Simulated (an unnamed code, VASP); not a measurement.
## InAs in two plane-wave programs

Aim: how closely do two programs agree when they are given the same cell, functional and k mesh? The structure shown is the end of the unnamed-code relaxation below.

Main program and level: unnamed code; plane waves, with VASP 6.6.1 beside it; PBEsol.

### Step 1. The starting structure

The structure is tetragonal, space group I-4m2 (No. 119). Conventional cell: a = 4.347 Å, b = 4.347 Å, c = 6.018 Å, α = 90.00°, β = 90.00°, γ = 90.00°. Nearest to As lie 4 In at 2.64 Å. Nearest to In lie 4 As at 2.64 Å. Farther neighbours are not listed.

### Step 2. The unnamed code: relaxation, PBEsol

The unnamed code runs on its PAW soft_1 files.

This run makes the geometry at which the two programs are then compared.

The input, input.yaml:

```yaml
crystal:
  lattice:
    - [0.0, 3.0739751144, 3.0435397172]
    - [3.0739751144, 0.0, 3.0435397172]
    - [3.0739751144, 3.0739751144, 0.0]
  atoms:
    - { symbol: As, position: [0.75, 0.75, 0.75] }
    - { symbol: In, position: [0.0, 0.0, 0.0] }
  conventional_axes: [[-1, 1, 1], [1, -1, 1], [1, 1, -1]]
kpoints:
  mp_grid: { grid: [12, 12, 12] }
hamiltonian:
  xc: pbesol
  pseudopotentials: { kind: paw, paw: { folder: soft_1 }, xc_functional: pbe }
scf:
  occupations: { method: methfessel_paxton, width: 0.2 }
output:
  forces: true
  stress: true
  eigenvalues: true
relax:
  adjacent_minimum: "off"
  f_tol: 0.001
  max_steps: 60
  cell: { stress_tol: 0.01, fix: [a, b, gamma] }
```

On the command line:

```bash
> dft run input.yaml --threads 4 --pin off --max-ram 10240MiB --backend cpu --events-out ev --progress --plain --runs-dir out
```

Numbers of over 12 decimals in the logs are rounded to 6 here.

The log of the run:

```text
Engine: dft, aarch64-unknown-linux-gnu
Pseudopotentials: kind: paw
Pseudopotential: As, paw, valence charge 15, recommended cutoff 420 eV (normal), soft_1/As.paw
Pseudopotential: In, paw, valence charge 13, recommended cutoff 420 eV (normal), soft_1/In.paw
Functional definition: PBEsol
  exchange = pbesol_x
  correlation = pbesol_c
Crystal: 2 atoms, lattice volume = 57.519 Å³
Basis set: ecut = 420 eV, 1131 PW (Γ), exchange–correlation on 60×60×60 points (8 copies of the dense FFT grid, shifted against one another)
Bands: 18, of which v1, the nominal top of the filled ones, is band 14 counted from 1 (13 counted from 0)
Symmetry: 8 space group operations
Space group: I-4m2 (ITA 119), of the structure as read, at distance tolerance 3.9e-5 Å
k-points: 163 of 1728 (time reversal used)
Non-local potential: As, projectors of the file, l = 0: 2, l = 1: 2, l = 2: 3, l = 3: 1
Non-local potential: In, projectors of the file, l = 0: 2, l = 1: 2, l = 2: 2, l = 3: 1
PAW form: soft (Blöchl's): semilocal exchange-correlation on the pseudo side does not see the compensation charge
PAW frozen core: As, regenerated for the run's functional, and the local potential with it (the file was generated under x = pbe(κ = 0.804, μ = 0.219515), c = pbe(β = 0.066725))
PAW frozen core: In, regenerated for the run's functional, and the local potential with it (the file was generated under x = pbe(κ = 0.804, μ = 0.219515), c = pbe(β = 0.066725))
PAW one-centre angular grid: As, 590 points (default); XC on 64 Gauss nodes
PAW one-centre angular grid: In, 590 points (default); XC on 64 Gauss nodes
Initial density: superposition of atomic densities (chi_scale 0.1, normalization cell, long waves kept (reshape's long-wave potential 0.00 eV rms))
Initial wavefunctions: pseudopotential atomic-orbital guess
Functional: x = pbesol(κ = 0.804, μ = 0.123457), c = pbesol(β = 0.046)
SCF iter   1: F=—  HF=-10338.979792 eV  |F-HF|=—  |Δ(HF+E_count)|=         —  Δρ=2.77e-2  dr2=3.51e-1  ethr=3.10e-3  ⟨swp⟩=5.1  Hψ=14792  notcnv=0
preconditioner: auto → none  [insulator: Δε(μ)=0.684 eV  Ē_g=14.512 eV  σ=0.200 eV  W_gap=0.56  n_scr=14 (ndim 8)  ℏωp=20.8 eV  f_vac=0.015  D(μ)=0.06/eV (n_scr^D=0)  ε∞_Penn≈3.0]
SCF iter   2: F=—  HF=-10338.905079 eV  |F-HF|=—  |Δ(HF+E_count)|=   7.47e-2  S|Δr|=    0.00e0  Δρ=1.25e-2  dr2=6.46e-2  ethr=1.25e-3  ⟨swp⟩=2.0  Hψ=4842  notcnv=0
SCF iter   3: F=—  HF=-10338.893545 eV  |F-HF|=—  |Δ(HF+E_count)|=   1.15e-2  S|Δr|=    0.00e0  Δρ=1.68e-3  dr2=3.75e-3  ethr=2.31e-4  ⟨swp⟩=2.0  Hψ=4232  notcnv=0
SCF iter   4: F=—  HF=-10338.892225 eV  |F-HF|=—  |Δ(HF+E_count)|=   1.32e-3  S|Δr|=    0.00e0  Δρ=5.66e-4  dr2=1.17e-4  ethr=1.34e-5  ⟨swp⟩=2.0  Hψ=5217  notcnv=0
SCF iter   5: F=—  HF=-10338.892222 eV  |F-HF|=—  |Δ(HF+E_count)|=   2.86e-6  S|Δr|=    0.00e0  Δρ=1.87e-4  dr2=7.66e-6  ethr=4.17e-7  ⟨swp⟩=2.0  Hψ=5216  notcnv=0
SCF iter   6: F=—  HF=-10338.892232 eV  |F-HF|=—  |Δ(HF+E_count)|=   9.70e-6  S|Δr|=    0.00e0  Δρ=2.04e-5  dr2=1.14e-7  ethr=2.73e-8  ⟨swp⟩=2.0  Hψ=3479  notcnv=0
SCF iter   7: F=-10338.892232 eV  HF=-10338.892232 eV  |F-HF|=1.97e-8  |Δ(HF+E_count)|=   9.62e-8  S|Δr|=    0.00e0  Δρ=4.55e-6  dr2=1.10e-8  ethr=3.57e-10  ⟨swp⟩=5.2  Hψ=13414  notcnv=0
SCF 1 converged in 7 iterations: F = -10338.892232 eV  dr2 = 1.10e-8
  greatest PAW one-centre occupation: 0.999 electrons in one spin orbital (limit 2), on the As atom at site 0 (counted from 0), in its partial waves of l = 2
relax step   1: F+E_penalty+E_count = -10338.89223208 eV  Δ(F+E_penalty+E_count) = +0.000e0 eV  max|allowed force component| = 5.855e-17 eV/Å  Δτ_max = 0.0000 Å  P = -1.052 GPa  Ω = 57.519 Å³  fix = [a, b, gamma]  reactions: a -1.164, b -1.164 GPa  (7 SCF iters, dr2 threshold 1.00e-7 eV, accepted)
[...]
relax step   2: F+E_penalty+E_count = -10338.89399782 eV  Δ(F+E_penalty+E_count) = -1.766e-3 eV  max|allowed force component| = 2.326e-17 eV/Å  Δτ_max = 0.0000 Å  P = -0.438 GPa  Ω = 56.838 Å³  energy of the carried Pulay correction = +8.634e-5 eV  fix = [a, b, gamma]  reactions: a -0.677, b -0.677 GPa  (6 SCF iters, dr2 threshold 2.00e-7 eV, accepted)
[...]
relax step   3: F+E_penalty+E_count = -10338.89399777 eV  Δ(F+E_penalty+E_count) = +4.745e-8 eV  max|allowed force component| = 2.862e-17 eV/Å  Δτ_max = 0.0000 Å  P = -0.468 GPa  Ω = 56.870 Å³  energy of the carried Pulay correction = +8.223e-5 eV  fix = [a, b, gamma]  reactions: a -0.701, b -0.701 GPa  (4 SCF iters, dr2 threshold 4.22e-9 eV, accepted)
[...]
relax step   4: F+E_penalty+E_count = -10338.89391791 eV  Δ(F+E_penalty+E_count) = +7.986e-5 eV  max|allowed force component| = 4.293e-17 eV/Å  Δτ_max = 0.0000 Å  P = -0.468 GPa  Ω = 56.870 Å³  fix = [a, b, gamma]  reactions: a -0.701, b -0.701 GPa  stress off target by 1.87e-3 GPa on what of the cell is left free  SCF on the basis re-selected at this cell (its energy is not comparable with the rows above)  (7 SCF iters)
basis re-selected at this cell: Δ(F+E_penalty+E_count) = +7.986e-5 eV, ΔP = -0.001 GPa vs the last step (what re-selecting the basis moved, of the pressure what is left beyond the Pulay correction that the steps carried, after the strain that the cell walked since its last selection, with what the two solves' SCF thresholds leave and, on support functions, any second-order correction that the steps lacked; it is no m [...]
SCF converged after 7 iterations
Stability not checked: this state was not tested for a lower state beside it, because cold or Methfessel-Paxton smearing, or corrected tetrahedra, fill the levels in a way that the test cannot read (fill_not_monotonic; see scf.lower_state_search)
Free energy (F): -10338.893918 eV
Harris-Foulkes:  -10338.893918 eV  (|F-HF|=1.82e-12)
Internal energy: -10338.894389 eV  (E = F + TS)
E sigma→0 (E₀):  -10338.894036 eV
Entropy (-TS):   0.000472 eV (0.236 meV/atom)
Fermi energy:    7.218377 eV
Step filling:    the computed levels leave a gap of 0.0976 eV = 0.5 smearing widths at the electron count; against every level under it full and every level over it empty, smearing changes F+E_penalty+E_count by +0.222 meV and its σ→0 estimate by +0.104 meV
--- Per-component energies (eV) ---
  E_band       = -329.432550
  E_kinetic    = 316.331350
  E_local      = -3516.842739  (includes V_loc(G=0)·N_el)
  E_nonlocal   = -63.457971
  E_hartree    = 1744.263976
  E_xc         = -211.262645
  E_vxc        = -162.855355  (∫ρ·V_xc dr)
  E_paw        = -6109.514803  (= ΣΔE_a)
  E_vpaw       = -391.135948  (= ΣTr[D̂ρ^β])
  E_aug_tail   = 0.000148  (compensation charges beyond the density's cutoff)
  E_ewald      = -2499.614039
  E_core_change = 1.202334  (= ΣΔE_core)
  E_smearing   = 0.000472  (= −TS)
  E_closure    = 0.000000  (closes the sum)
  Σ components = -10338.893918   (vs F -10338.893918, Δ=0.00e0)
--- Forces (eV/Å), atoms counted from 1 ---
  atom   1  As    -0.00000000    -0.00000000    -0.00000000
  atom   2  In     0.00000000     0.00000000     0.00000000
  max |Σ_I F_I| component: 8.07e-17 eV/Å
--- Stress (GPa, compression-positive) ---
       -0.701151      -0.000000      -0.000000
       -0.000000      -0.701151      -0.000000
       -0.000000      -0.000000      -0.001871
  P = ⅓ Tr σ = -0.4681 GPa (-4.681 kbar)
--- Band table (eV; the first three rows and the last of 163) ---
  k-point 0: bands = [... 10 lower, -4.5437, 6.7342, 7.1342, 7.1342, 7.2318, 10.9966, 11.0385, 11.0385]
  k-point 1: bands = [... 10 lower, -4.4742, 5.8078, 7.0434, 7.1139, 7.8560, 11.0200, 11.1582, 11.1672]
  k-point 2: bands = [... 10 lower, -4.2738, 4.6273, 6.8221, 6.9082, 8.2686, 11.3215, 11.4563, 11.4953]
  k-point 162: bands = [... 10 lower, -2.5977, 1.4950, 4.8461, 4.8461, 8.5984, 9.0296, 16.1715, 16.1926]
--- Relaxed structure (3 steps of the walk, 3 accepted, 1 SCFs on fresh bases) ---
  F+E_penalty+E_count = -10338.89391791 eV   max|allowed force component| = 4.293e-17 eV/Å   (the final SCF, on the basis selected at the relaxed cell)
  cell:  # Å, volume = 56.8704 Å³
    - [0, 3.0739751144, 3.009230]
    - [3.0739751144, 0, 3.009230]
    - [3.0739751144, 3.0739751144, 0]
  atoms:
    - { symbol: As, position: [0.75, 0.75, 0.75] }
    - { symbol: In, position: [0, 0, 0] }
```

Elapsed: 14 s, on 4 threads of Arm Neoverse V2, shared host; peak memory 0.52 GiB.

### Step 3. VASP: single point, PBEsol, pair 1

The same cell, functional, mesh and smearing now go to VASP, with its own data sets.

Lines of VASP's logs that name or quote its potential files are left out.

The input, INCAR:

```
SYSTEM = InAs
PREC = Accurate
ENCUT = 500
EDIFF = 1E-06
NELM = 120
ISMEAR = 1
SIGMA = 0.2
LREAL = .FALSE.
ALGO = Normal
GGA = PS
NBANDS = 15
LORBIT = 11
LWAVE = .FALSE.
LCHARG = .FALSE.
ISIF = 2
LASPH = .TRUE.
GGA_COMPAT = .FALSE.
KPAR = 2
```

The input, POSCAR:

```
InAs
1.0
    0.0000000000      3.0739751144      3.0092298542
    3.0739751144      0.0000000000      3.0092298542
    3.0739751144      3.0739751144      0.0000000000
As In
1 1
Direct
    0.7500000000      0.7500000000      0.7500000000
    0.0000000000      0.0000000000      0.0000000000
```

The input, KPOINTS:

```
Automatic mesh
0
Gamma
12 12 12
0 0 0
```

Potentials, in the order of the species: As and In_d (PBE family, release 64).

On the command line:

```bash
> mpirun -np 2 vasp_std
```

The log of the run:

```text
[banner, memory and clock lines left out]
running    2 mpi-ranks, on    1 nodes
 distrk:  each k-point on    1 cores,    2 groups
 distr:  one band on    1 cores,    1 groups

 POSCAR found type information on POSCAR AsIn
 POSCAR found :  2 types and       2 ions
|                                                                             |
|               ----> ADVICE to this user running VASP <----                  |
|                                                                             |
|     You enforced a specific xc type in the INCAR file but a different       |
|     [... a line on the potential file left out ...]
|     I HOPE YOU KNOW WHAT YOU ARE DOING!                                     |
|                                                                             |

 LDA part: xc-table for (Slater+PW92), standard interpolation
 POSCAR, INCAR and KPOINTS ok, starting setup
 FFT: planning ... GRIDC
 FFT: planning ... GRID_SOFT
 FFT: planning ... GRID
 WAVECAR not read
 entering main loop
       N       E                     dE             d eps       ncg     rms          rms(c)
DAV:   1     0.110444494416E+03    0.11044E+03   -0.81956E+03  4911   0.125E+03
DAV:   2    -0.128931152174E+01   -0.11173E+03   -0.10769E+03  5317   0.298E+02
DAV:   3    -0.857987934795E+01   -0.72906E+01   -0.72560E+01  6262   0.773E+01
DAV:   4    -0.876733942553E+01   -0.18746E+00   -0.18737E+00  5960   0.140E+01
DAV:   5    -0.877595367531E+01   -0.86142E-02   -0.86141E-02  7305   0.257E+00    0.425E+00
DAV:   6    -0.851907811853E+01    0.25688E+00   -0.39733E-01  7719   0.117E+01    0.232E+00
DAV:   7    -0.848942872380E+01    0.29649E-01   -0.10643E-01  6864   0.331E+00    0.675E-01
DAV:   8    -0.848791088835E+01    0.15178E-02   -0.12154E-02  6424   0.133E+00    0.180E-01
DAV:   9    -0.848815716307E+01   -0.24627E-03   -0.86152E-04  6187   0.288E-01    0.101E-01
DAV:  10    -0.848822395167E+01   -0.66789E-04   -0.12114E-04  7617   0.155E-01    0.621E-02
DAV:  11    -0.848824348596E+01   -0.19534E-04   -0.54597E-05  5674   0.103E-01    0.460E-02
DAV:  12    -0.848824338117E+01    0.10480E-06   -0.55205E-06  5661   0.256E-02
   1 F= -.84882434E+01 E0= -.84883996E+01  d E =0.468710E-03
```

Parts of OUTCAR (step 3):

```text
ion  position               nearest neighbor table
   1  0.750  0.750  0.750-   2 2.64   2 2.64   2 2.64   2 2.64
   2  0.000  0.000  0.000-   1 2.64   1 2.64   1 2.64   1 2.64

  LATTYP: Found a body centered tetragonal cell.
 ALAT       =     4.3472572972
 C/A-ratio  =     1.3844268459

 Subroutine GETGRP returns: Found  8 space group operations
 (whereof  8 operations were pure point group operations)

The static configuration has the point symmetry D_2d.

 Found    163 irreducible k-points:

   k-points           NKPTS =    163   k-points in BZ     NKDIM =    163   number of bands    NBANDS=     15

   dimension x,y,z NGX =    32 NGY =   32 NGZ =   32
   dimension x,y,z NGXF=    64 NGYF=   64 NGZF=   64

   ENCUT  =  500.0 eV  36.75 Ry    6.06 a.u.   7.84  7.84  7.93*2*pi/ulx,y,z

   NELECT =      18.0000    total number of electrons

 k-points in reciprocal lattice and weights: Automatic mesh
   0.00000000  0.00000000  0.00000000       0.001
   0.08333333  0.00000000  0.00000000       0.005
   0.16666667 -0.00000000  0.00000000       0.005
   0.25000000 -0.00000000  0.00000000       0.005
   0.33333333 -0.00000000  0.00000000       0.005
   0.41666667  0.00000000  0.00000000       0.005
   0.50000000 -0.00000000  0.00000000       0.002
   0.08333333  0.08333333  0.00000000       0.001
   0.16666667  0.08333333  0.00000000       0.005
[...]
-0.33333333  0.16666667  0.50000000       0.002
  -0.25000000  0.25000000  0.50000000       0.001

 average (electrostatic) potential at core
       1 -49.7634       2 -96.6761

 E-fermi :   4.1409

 k-point     1 :       0.0000    0.0000    0.0000
  band No.  band energies     occupation
    ...
      6      -7.6189      2.00000
      7       3.6621      2.00367
      8       4.0567      1.64727
      9       4.0567      1.64726
     10       4.1545      0.88545
     11       7.9083     -0.00000
     12       7.9505     -0.00000
     13       7.9505     -0.00000
     14      11.3170      0.00000
     15      13.5053      0.00000

 k-point     2 :       0.0833    0.0000    0.0000
  band No.  band energies     occupation
    ...
      5     -10.0678      2.00000
      6      -7.5494      2.00000
      7       2.7318      2.00000
      8       3.9656      2.01426
      9       4.0363      1.76523
     10       4.7811     -0.00006
     11       7.9331     -0.00000
     12       8.0704     -0.00000
     13       8.0795     -0.00000
     14      11.7514      0.00000
    ...

 k-point     3 :       0.1667   -0.0000    0.0000
  band No.  band energies     occupation
    ...
      5     -10.0673      2.00000
      6      -7.3486      2.00000
      7       1.5489      2.00000
      8       3.7436      2.01670
      9       3.8299      2.05028
     10       5.1921     -0.00000
     11       8.2374      0.00000
     12       8.3690      0.00000
     13       8.4089      0.00000
     14      12.3934      0.00000
    ...

  Total       -0.2233319     -0.2233319      0.0243961      0.0000000      0.0000000     -0.0000000
  in kB       -6.2918050     -6.2918050      0.6872966      0.0000000      0.0000000     -0.0000000
  external PRESSURE =      -3.9654378 kB  Pullay stress =       0.0000000 kB

  energy-cutoff  :      500.00
  volume of cell :       56.87
      direct lattice vectors                 reciprocal lattice vectors
     0.000000000  3.073975114  3.009229854    -0.162655839  0.162655839  0.166155470
     3.073975114  0.000000000  3.009229854     0.162655839 -0.162655839  0.166155470
     3.073975114  3.073975114  0.000000000     0.162655839  0.162655839 -0.166155470

 POSITION                                       TOTAL-FORCE (eV/Angst)
 -----------------------------------------------------------------------------------
      4.61096      4.61096      4.51384        -0.000000     -0.000000      0.000000
      0.00000      0.00000      0.00000         0.000000      0.000000     -0.000000
 -----------------------------------------------------------------------------------
    total drift:                               -0.000000     -0.000000     -0.000000

  FREE ENERGIE OF THE ION-ELECTRON SYSTEM (eV)
  ---------------------------------------------------
  free  energy   TOTEN  =        -8.4882433812 eV

  energy  without entropy=       -8.4887120909  energy(sigma->0) =       -8.48839962

 total charge
# of ion       s       p       d       tot
------------------------------------------
    1        1.226   1.541   0.021   2.788
    2        0.849   0.710   9.885  11.444
--------------------------------------------------
tot          2.075   2.251   9.906  14.232

[... 3 further parts left out ...]
```

The gap is under twice the smearing width, so the edge states are partly filled and the run can't tell a small gap from a semimetal. Methfessel-Paxton smearing is not meant for a cell with a gap.

### Step 4. Differences

Known differences besides the potentials themselves: the data sets hold 28 valence electrons in the unnamed code (on its PAW soft_1 files) and 18 in VASP; the cutoff is 420 eV in the unnamed code and 500 eV in VASP; the unnamed code makes its cores anew for this functional, VASP keeps those of its PBE data sets; the unnamed code's pressure holds a Pulay correction, VASP's none. Total energies have different zeros and are not compared.

Compared:

| quantity | unnamed code | VASP | difference |
| --- | --- | --- | --- |
| pressure (GPa) | -0.47 | -0.40 | -0.07 |

### Step 5. The unnamed code: relaxation, PBEsol

This run makes the geometry at which the two programs are then compared. The cell compared in this pair holds 57.32 Å³, against 56.87 Å³ for the pair before.

The structure compared here is the end of the unnamed-code relaxation.

Edit input.yaml of step 2 so:

```diff
@@ -2,5 +2,5 @@
   lattice:
-    - [0.0, 3.0739751144, 3.0435397172]
-    - [3.0739751144, 0.0, 3.0435397172]
-    - [3.0739751144, 3.0739751144, 0.0]
+    - [0.0, 3.1044105116, 3.0092298542]
+    - [3.1044105116, 0.0, 3.0092298542]
+    - [3.1044105116, 3.1044105116, 0.0]
   atoms:
```

On the command line:

```bash
> dft run input.yaml --threads 4 --pin off --max-ram 10240MiB --backend cpu --events-out ev --progress --plain --runs-dir out
```

The log of the run:

```text
[...]
Crystal: 2 atoms, lattice volume = 58.002 Å³
Basis set: ecut = 420 eV, 1139 PW (Γ), exchange–correlation on 60×60×60 points (8 copies of the dense FFT grid, shifted against one another)
Bands: 18, of which v1, the nominal top of the filled ones, is band 14 counted from 1 (13 counted from 0)
Symmetry: 8 space group operations
[...]
k-points: 163 of 1728 (time reversal used)
[...]
k-point 162: bands = [... 10 lower, -2.6429, 1.5071, 4.6979, 4.6979, 8.4522, 8.8054, 16.0347, 16.0347]
--- Relaxed structure (3 steps of the walk, 3 accepted, 1 SCFs on fresh bases) ---
[...]
cell:  # Å, volume = 57.3244 Å³
    - [9.758544925412749e-19, 3.1044105116, 2.974071]
    - [3.1044105116, 0, 2.974071]
    - [3.1044105116, 3.1044105116, 1.0067203541161849e-18]
  atoms:
    - { symbol: As, position: [0.75, 0.75, 0.75] }
    - { symbol: In, position: [0, 0, 0] }
[key lines of the parts left out:]
SCF converged after 6 iterations
Free energy (F): -10338.886653 eV
Fermi energy:    7.136216 eV
P = ⅓ Tr σ = -0.9099 GPa (-9.099 kbar)
```

It took 15 s on 4 threads of Arm Neoverse V2, shared host; peak memory 0.52 GiB.

[end of part 1 of 2]

[Lines on the potential files, build, host, timing and source positions are cut from VASP's logs without a mark.]

[Logs are printed without paths, hosts, clocks, repeated set-up lines and the standing remarks that a program may print on its own settings, such as how far it seeks lower states.]

[Hosts, paths, dates, database ids (printed as entryN), source tags and the programs' standing remarks are cut or masked in the printed files.]

[VASP runs that did not converge can be left out without a line of their own.]
